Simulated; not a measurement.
**TlBiTe2: levels along high-symmetry lines**

```
CELL_PARAMETERS angstrom
2.26333 1.30674 7.70588
-2.26333 1.30674 7.70588
0.00000 -2.61347 7.70588
ATOMIC_POSITIONS crystal
Tl 0.00000 0.00000 0.00000
Bi 0.50000 0.50000 0.50000
Te 0.75000 0.75000 0.75000
Te 0.25000 0.25000 0.25000
```

Atom numbers follow the list: Tl1, Bi2, Te3, Te4.

The cell is COD entry 2310403, as deposited and not checked against the literature; nothing was relaxed. Its inner coordinates are ideal values, not refined ones.

Spin–orbit coupling is left out, though it moves levels of the heavy atoms by tenths of an eV or more.

Theory: DFT, PBE, all-electron LAPW, scalar-relativistic.

Settings: a Γ-centred 10×10×10 k mesh, Fermi–Dirac smearing of 0.05 eV, basis error target 1 meV/atom, no spin polarisation.

Points in fractions of the reciprocal vectors of this cell: Γ (0, 0, 0), T (0.5, 0.5, 0.5), H2 (0.814, 0.186, 0.5), H0 (0.5, -0.186, 0.186), L (0.5, 0, 0), S0 (0.343, -0.343, 0), S2 (0.657, 0, 0.343), F (0.5, 0, 0.5). The path joins them by straight lines in the order Γ–T–H2–H0–L–Γ–S0–S2–F; legs that retrace an earlier one aren't tabulated. Energies are in eV from the top of the valence band.

Q: Is there a gap, and where are the band edges?

A: 0.20 eV, indirect from Γ to F (0.5, 0, 0.5) (so small a gap may close at points that the mesh and path miss).

Q: List the levels between -5 and 5 eV at the symmetry points.

A: 
Γ: -2.12, -1.83 (×2), -1.15 (×2), 0.00, 0.31, 0.63 (×2), 3.97, 4.29 (×2)
T: -1.76 (×2), -1.37, -1.34 (×2), -0.98, 1.04 (×2), 1.47, 2.66, 3.46 (×2)
H2: -4.12, -4.01, -3.20, -2.59, -1.75, -1.44, 1.49, 1.69, 2.60, 4.00, 4.73
H0: -4.12, -4.01, -3.20, -2.59, -1.75, -1.44, 1.49, 1.69, 2.60, 4.00, 4.73
L: -3.93, -3.27, -2.85, -2.33, -2.23, -2.09, 1.99, 2.13, 3.19, 3.24, 4.05, 4.43, 4.88, 4.98
S0: -4.32, -3.73, -3.47, -2.41, -2.11, -0.83, 0.76, 2.25, 2.38, 4.30, 4.36
S2: -4.32, -3.73, -3.47, -2.41, -2.11, -0.83, 0.76, 2.25, 2.38, 4.30, 4.36
F: -4.90, -3.41, -3.19, -1.36, -1.24, -0.25, 0.20, 0.64, 0.73, 3.03

Kohn–Sham gaps of semilocal functionals usually fall short of measured ones.

Cost: the run behind this (4 atoms in its input) took 3.9 min of wall time on one thread of Arm Neoverse V1. Command: `dft run input.yaml --threads 1 --pin off --max-ram 3072MiB --backend cpu --events-out ev --progress --plain --runs-dir out`. The host was shared with other jobs. The program was a development build.
